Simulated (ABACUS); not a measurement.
# TiAs (P6_3/mmc) in ABACUS: further runs

One crystal, TiAs, is run at these levels: PBE; tasks: single point.

Program: ABACUS 3.10.1. These are calculated values, not measurements. Logs are shortened: lines on timing, memory, paths and dates and some standing lists are left out, and cuts for length are marked.

### Step 1. Starting point

Symmetry: P6_3/mmc, No. 194, hexagonal system. Conventional cell: a = 3.680 Å, b = 3.680 Å, c = 6.024 Å, α = 90.00°, β = 90.00°, γ = 120.00°. As (site symmetry -6m2) has 6 Ti at 2.60 Å as nearest neighbours. Ti (site symmetry -3m) has 6 As at 2.60 Å as nearest neighbours.

The cell is a database's computed one.

### Step 2. Single point, PBE

run_abacus.py reads:

```python
"""ABACUS run from a structure file: ASE reads it, the script writes STRU, KPT and INPUT."""
import re
import subprocess
from ase.io import read
from ase.units import Bohr

atoms = read("TiAs.cif")
atoms = atoms[(-atoms.numbers).argsort(kind="stable")]  # ABACUS lists atoms element by element
pseudo = {'As': 'As.upf', 'Ti': 'Ti.upf'}
orbital = {}
magmoms = None
kmesh = [6, 6, 4]
params = {
    'suffix': 'TiAs',
    'calculation': 'scf',
    'basis_type': 'pw',
    'pseudo_dir': './',
    'symmetry': 1,
    'dft_functional': 'pbe',
    'ecutwfc': 85,
    'pseudo_rcut': 7,
    'nspin': 1,
    'nbands': 33,
    'ks_solver': 'dav',
    'smearing_method': 'fd',
    'smearing_sigma': 0.00367493,
    'scf_thr': 1e-08,
    'scf_nmax': 100,
    'mixing_type': 'broyden',
    'mixing_beta': 0.7,
    'cal_force': 1,
    'cal_stress': 1,
    'kpar': 4,
}

symbols = atoms.get_chemical_symbols()
elements = list(dict.fromkeys(symbols))
lines = ["ATOMIC_SPECIES"] + [f"{e} {atoms.get_masses()[symbols.index(e)]:.4f} {pseudo[e]}" for e in elements]
if orbital:
    lines += ["", "NUMERICAL_ORBITAL"] + [orbital[e] for e in elements]
lines += ["", "LATTICE_CONSTANT", f"{1 / Bohr:.10f}", "", "LATTICE_VECTORS"]
lines += [" ".join(f"{x:.10f}" for x in v) for v in atoms.cell]
lines += ["", "ATOMIC_POSITIONS", "Direct"]
for e in elements:
    lines += ["", e, "0.0", str(symbols.count(e))]
    for i, p in enumerate(atoms.get_scaled_positions(wrap=False)):
        if symbols[i] == e:
            mag = "" if magmoms is None else " mag " + " ".join(str(x) for x in (magmoms[i] if isinstance(magmoms[i], list) else [magmoms[i]]))
            lines.append(" ".join(f"{x:.10f}" for x in p) + " 1 1 1" + mag)
open("STRU", "w").write("\n".join(lines) + "\n")
open("KPT", "w").write("K_POINTS\n0\nGamma\n%d %d %d 0 0 0\n" % tuple(kmesh))
open("INPUT", "w").write("INPUT_PARAMETERS\n" + "".join(f"{k:<20s}{v}\n" for k, v in params.items()))

done = subprocess.run(['mpirun', '-np', '4', 'abacus'])
if done.returncode:
    raise SystemExit(done.returncode)
log = open("OUT.TiAs/running_scf.log").read()
print("final energy (eV):", re.findall(r"FINAL_ETOT_IS (\S+)", log))
```

TiAs.cif reads:

```cif
data_TiAs
_cell_length_a 3.68018750
_cell_length_b 3.68018750
_cell_length_c 6.02366704
_cell_angle_alpha 90.00000000
_cell_angle_beta 90.00000000
_cell_angle_gamma 120.00000000
_space_group_name_H-M_alt 'P1'
_space_group_name_Hall 'P 1'
_space_group_IT_number 1
loop_
_space_group_symop_operation_xyz
'x,y,z'
loop_
_atom_site_label
_atom_site_type_symbol
_atom_site_symmetry_multiplicity
_atom_site_Wyckoff_symbol
_atom_site_fract_x
_atom_site_fract_y
_atom_site_fract_z
_atom_site_occupancy
As1 As 1 a 0.3333333333 0.6666666667 0.2500000000 1
As2 As 1 a 0.6666666667 0.3333333333 0.7500000000 1
Ti1 Ti 1 a 0.0000000000 0.0000000000 0.0000000000 1
Ti2 Ti 1 a 0.0000000000 0.0000000000 0.5000000000 1
```

Potentials or basis: unnamed-code NC PBE, plane waves.

Started as:

```console
$ OMP_NUM_THREADS=1 python run_abacus.py > log
```

running log:

```text
[... set-up lines left out ...]
 PW ALGORITHM --------------- ION=   1  ELEC=   1--------------------------------

 Notice: Threshold on eigenvalues was too large.
 hsover_error=0.54 > DRHO=0.197644
 Origin diag ethr = 0.01
 New diag ethr = 0.000366008

 Density error is 0.190325313187
                          Error Threshold = 0.00036600791562
----------------------------------------------------------
     Energy           Rydberg                 eV
----------------------------------------------------------
 E_KohnSham     -662.3523220969      -9011.7656640491
 E_Harris       -665.3509000749      -9052.5634104479
 E_Fermi        1.0258464115         13.9573564687
----------------------------------------------------------

 PW ALGORITHM --------------- ION=   1  ELEC=   2--------------------------------

 Density error is 0.381792312081
                          Error Threshold = 0.000352454283679
----------------------------------------------------------
     Energy           Rydberg                 eV
----------------------------------------------------------
 E_KohnSham     -662.3487840960      -9011.7175270779
 E_Harris       -659.4810962365      -8972.7006321022
 E_Fermi        0.9301474985         12.6553059595
----------------------------------------------------------

 PW ALGORITHM --------------- ION=   1  ELEC=   3--------------------------------

 Density error is 0.0117574614446
                          Error Threshold = 0.000352454283679
----------------------------------------------------------
     Energy           Rydberg                 eV
----------------------------------------------------------
 E_KohnSham     -662.4260324392      -9012.7685447064
 E_Harris       -662.8663872637      -9018.7598794614
 E_Fermi        0.9991828944         13.5945807078
----------------------------------------------------------
[... 37 lines left out ...]
 PW ALGORITHM --------------- ION=   1  ELEC=   7--------------------------------

 Density error is 1.39694107046e-07
                          Error Threshold = 3.78146680849e-10
----------------------------------------------------------
     Energy           Rydberg                 eV
----------------------------------------------------------
 E_KohnSham     -662.4278824338      -9012.7937151736
 E_Harris       -662.4314069080      -9012.8416681048
 E_Fermi        0.9903447459         13.4743315286
----------------------------------------------------------

 PW ALGORITHM --------------- ION=   1  ELEC=   8--------------------------------

 Density error is 6.66032142305e-09
                          Error Threshold = 2.58692790825e-10
----------------------------------------------------------
     Energy           Rydberg                 eV
----------------------------------------------------------
 E_KohnSham     -662.4278824498      -9012.7937153911
 E_KS(sigma->0) -662.4269376541      -9012.7808607861
 E_Harris       -662.4280879041      -9012.7965107407
 E_band         -51.2308370681       -697.0312974364
 E_one_elec     -273.1481306590      -3716.3709750109
 E_Hartree      162.7595332487       2214.4570560029
 E_xc           -130.2872740468      -1772.6493039237
 E_Ewald        -421.7501214013      -5738.2047832494
 E_entropy(-TS) -0.0018895914        -0.0257092100
 E_descf        0.0000000000         0.0000000000
 E_exx          0.0000000000         0.0000000000
 E_Fermi        0.9903225980         13.4740301903
----------------------------------------------------------

 charge density convergence is achieved
 final etot is -9012.7937154 eV
 EFERMI = 13.47403019 eV

 STATE ENERGY(eV) AND OCCUPATIONS    NSPIN == 1
 1/6 kpoint (Cartesian) = 0.0000 0.0000 0.0000 (6315 pws)
       1       -43.8544      0.0138889
       2       -43.8265      0.0138889
       3       -21.9708      0.0138889
       4       -21.9708      0.0138889
       5       -21.9633      0.0138889
       6       -21.9633      0.0138889
[... 25 lines left out ...]
      32        15.0139    5.85648e-16
      33        15.0139    5.85648e-16
[... 144 lines left out ...]
       3       -21.9791       0.166667
       4       -21.9724       0.166667
       5       -21.9646       0.166667
       6       -21.9620       0.166667
[... 25 lines left out ...]
      32        14.9902    1.12881e-14
      33        15.5794    8.60794e-20

------------------------------------------------------------------------------------------
 TOTAL-FORCE (eV/Angstrom)
------------------------------------------------------------------------------------------
                       As1         0.0000000000         0.0000000000         0.0000000000
                       As2         0.0000000000         0.0000000000         0.0000000000
                       Ti1         0.0000000000         0.0000000000         0.0000000000
                       Ti2         0.0000000000         0.0000000000         0.0000000000
------------------------------------------------------------------------------------------

----------------------------------------------------------------
 TOTAL-STRESS (KBAR)
----------------------------------------------------------------
         3.8627409510        -0.0000000000         0.0000000000
         0.0000000000         3.8627409510         0.0000000000
        -0.0000000000        -0.0000000000        21.5939671592
----------------------------------------------------------------
 TOTAL-PRESSURE: 9.773150 KBAR

 --------------------------------------------
 !FINAL_ETOT_IS -9012.7937153911025234 eV
 --------------------------------------------
```

STRU:

```text
ATOMIC_SPECIES
As 74.9216 As.upf
Ti 47.8670 Ti.upf

LATTICE_CONSTANT
1.8897261258

LATTICE_VECTORS
3.6801875000 0.0000000000 0.0000000000
-1.8400937500 3.1871358657 0.0000000000
0.0000000000 0.0000000000 6.0236670400

ATOMIC_POSITIONS
Direct

As
0.0
2
0.3333333333 0.6666666667 0.2500000000 1 1 1
0.6666666667 0.3333333333 0.7500000000 1 1 1

Ti
0.0
2
0.0000000000 0.0000000000 0.0000000000 1 1 1
0.0000000000 0.0000000000 0.5000000000 1 1 1
```

Run time: 22 s. Hardware: 4 MPI ranks of Intel Xeon 6975P-C (Granite Rapids), shared host; peak memory 0.64 GiB.

Results:

| Quantity | Value |
| --- | --- |
| Free energy | -9012.7937 eV |
| Pressure | 1.0 GPa |
| Band gap on the k mesh | none (metal or under the smearing width) |

Caveat: there are fewer bands than atomic start orbitals, so a level may be missed at k points of high symmetry.

### Step 3. Single point, PBE

run_abacus.py, as its differences from that of step 2:

```diff
@@ -8,3 +8,3 @@
 atoms = atoms[(-atoms.numbers).argsort(kind="stable")]  # ABACUS lists atoms element by element
-pseudo = {'As': 'As.upf', 'Ti': 'Ti.upf'}
+pseudo = {'As': 'as_pbe_v1.uspp.F.UPF', 'Ti': 'ti_pbe_v1.4.uspp.F.UPF'}
 orbital = {}
@@ -19,6 +19,6 @@
     'dft_functional': 'pbe',
-    'ecutwfc': 85,
-    'pseudo_rcut': 7,
+    'ecutwfc': 40,
+    'pseudo_rcut': 10,
     'nspin': 1,
-    'nbands': 33,
+    'nbands': 21,
     'ks_solver': 'dav',
@@ -32,2 +32,3 @@
     'cal_stress': 1,
+    'ecutrho': 320,
     'kpar': 4,
```

TiAs.cif is that of step 2.

Potentials or basis: GBRV ultrasoft 1.5 PBE, plane waves.

Started as:

```console
$ OMP_NUM_THREADS=1 python run_abacus.py > log
```

Run time: 25 s. Hardware: 4 MPI ranks of Intel Xeon 6975P-C (Granite Rapids), shared host; peak memory 0.92 GiB.

It converged, with:

| Item | Value |
| --- | --- |
| Free energy | -4344.4974 eV |
| Pressure | 1.3 GPa |
| Band gap on the k mesh | none (metal or under the smearing width) |

Stress tensor (GPa, compression positive):
```
0.73 0.00 0.00
0.00 0.73 0.00
0.00 0.00 2.48
```

Levels at points of the mesh, in eV from the Fermi level:
```csv
k point,band 15,band 16,band 17,band 18,band 19,band 20
"(0.00, 0.00, 0.00)",-0.18,-0.18,-0.04,-0.04,0.85,0.85
"(0.50, 0.50, 0.00)",-2.88,-1.50,-1.40,0.61,1.06,1.10
"(0.00, 0.00, 0.50)",-1.97,-1.97,0.42,0.42,0.42,1.05
"(0.50, 0.50, 0.50)",-2.29,-2.29,-0.28,-0.28,1.25,1.59
```

Caveat: there are fewer bands than atomic start orbitals, so a level may be missed at k points of high symmetry.

### Step 4. Single point, PBE

run_abacus.py, as its differences from that of step 3:

```diff
@@ -8,3 +8,3 @@
 atoms = atoms[(-atoms.numbers).argsort(kind="stable")]  # ABACUS lists atoms element by element
-pseudo = {'As': 'as_pbe_v1.uspp.F.UPF', 'Ti': 'ti_pbe_v1.4.uspp.F.UPF'}
+pseudo = {'As': 'As.upf', 'Ti': 'Ti.upf'}
 orbital = {}
@@ -19,6 +19,6 @@
     'dft_functional': 'pbe',
-    'ecutwfc': 40,
-    'pseudo_rcut': 10,
+    'ecutwfc': 84,
+    'pseudo_rcut': 7,
     'nspin': 1,
-    'nbands': 21,
+    'nbands': 33,
     'ks_solver': 'dav',
@@ -32,4 +32,5 @@
     'cal_stress': 1,
-    'ecutrho': 320,
-    'kpar': 4,
+    'out_chg': 1,
+    'out_pot': 2,
+    'out_elf': 1,
 }
```

TiAs.cif is that of step 3.

Potentials or basis: PseudoDojo NC SR 0.4.1 PBE standard, plane waves.

Started as:

```console
$ OMP_NUM_THREADS=1 python run_abacus.py > log
```

Wall time 18 s (4 MPI ranks of Intel Xeon 6975P-C (Granite Rapids), shared host); peak memory 0.36 GiB.

It converged, with:

| Property | Result |
| --- | --- |
| Free energy | -9006.4167 eV |
| Pressure | 1.0 GPa |
| Band gap on the k mesh | none (metal or under the smearing width) |

Stress tensor (GPa, compression positive):
```
0.43 0.00 0.00
0.00 0.43 0.00
0.00 0.00 2.22
```

Levels at points of the mesh, in eV from the Fermi level:
```tsv
k point	band 23	band 24	band 25	band 26	band 27	band 28	band 29	band 30	band 31	band 32
(0.00, 0.00, 0.00)	-2.85	-1.32	-0.18	-0.18	-0.04	-0.04	0.80	0.84	0.84	1.54
(0.50, 0.50, 0.00)	-3.49	-3.02	-2.89	-1.50	-1.41	0.61	1.06	1.09	1.33	1.58
(0.00, 0.00, 0.50)	-1.98	-1.98	-1.98	-1.98	0.42	0.42	0.42	0.42	1.05	1.05
(0.50, 0.50, 0.50)	-2.56	-2.56	-2.30	-2.30	-0.28	-0.28	1.24	1.24	1.58	1.58
```

Caveat: there are fewer bands than atomic start orbitals, so a level may be missed at k points of high symmetry.

### Step 5. Single point, PBE

run_abacus.py, as its differences from that of step 4:

```diff
@@ -19,6 +19,6 @@
     'dft_functional': 'pbe',
-    'ecutwfc': 84,
+    'ecutwfc': 105,
     'pseudo_rcut': 7,
     'nspin': 1,
-    'nbands': 33,
+    'nbands': 42,
     'ks_solver': 'dav',
@@ -32,5 +32,3 @@
     'cal_stress': 1,
-    'out_chg': 1,
-    'out_pot': 2,
-    'out_elf': 1,
+    'kpar': 4,
 }
```

TiAs.cif is that of step 4.

Potentials or basis: PseudoDojo NC SR 0.5 PBE stringent, plane waves.

Started as:

```console
$ OMP_NUM_THREADS=1 python run_abacus.py > log
```

Wall time 30 s (4 MPI ranks of Intel Xeon 6975P-C (Granite Rapids), shared host); peak memory 0.84 GiB.

It converged, with:

```
Free energy            : -19846.8023 eV
Pressure               : 1.0 GPa
Band gap on the k mesh : none (metal or under the smearing width)
```

Stress tensor (GPa, compression positive):
```
0.45 0.00 0.00
0.00 0.45 0.00
0.00 0.00 2.23
```

Levels at points of the mesh, in eV from the Fermi level:
```
           k point  band 31  band 32  band 33  band 34  band 35  band 36  band 37  band 38  band 39  band 40
(0.00, 0.00, 0.00)    -2.85    -1.33    -0.18    -0.18    -0.04    -0.04     0.80     0.84     0.84     1.54
(0.50, 0.50, 0.00)    -3.49    -3.02    -2.89    -1.50    -1.41     0.61     1.05     1.09     1.33     1.58
(0.00, 0.00, 0.50)    -1.98    -1.98    -1.98    -1.98     0.42     0.42     0.42     0.42     1.05     1.05
(0.50, 0.50, 0.50)    -2.55    -2.55    -2.30    -2.30    -0.28    -0.28     1.24     1.24     1.58     1.58
```

Caveat: there are fewer bands than atomic start orbitals, so a level may be missed at k points of high symmetry.

### Step 6. Summary

```tsv
potentials or basis	cutoff (eV)	radial cutoff of the potentials (pseudo_rcut)	gap on the mesh (eV)	pressure (GPa)
unnamed-code NC PBE, plane waves	1156	7 bohr	none	1.0
GBRV ultrasoft 1.5 PBE, plane waves	544	10 bohr	none	1.3
PseudoDojo NC SR 0.4.1 PBE standard, plane waves	1143	7 bohr	none	1.0
PseudoDojo NC SR 0.5 PBE stringent, plane waves	1429	7 bohr	none	1.0
```

Alike in all rows: task single point; level PBE; no spin polarisation; cell as given; k mesh 6 × 6 × 4; smearing fermi-dirac 0.05 eV.

Caveats: there are fewer bands than atomic start orbitals, so a level may be missed at k points of high symmetry.

Total energies depend on the potentials used, so only differences within one code and one set of settings carry meaning.
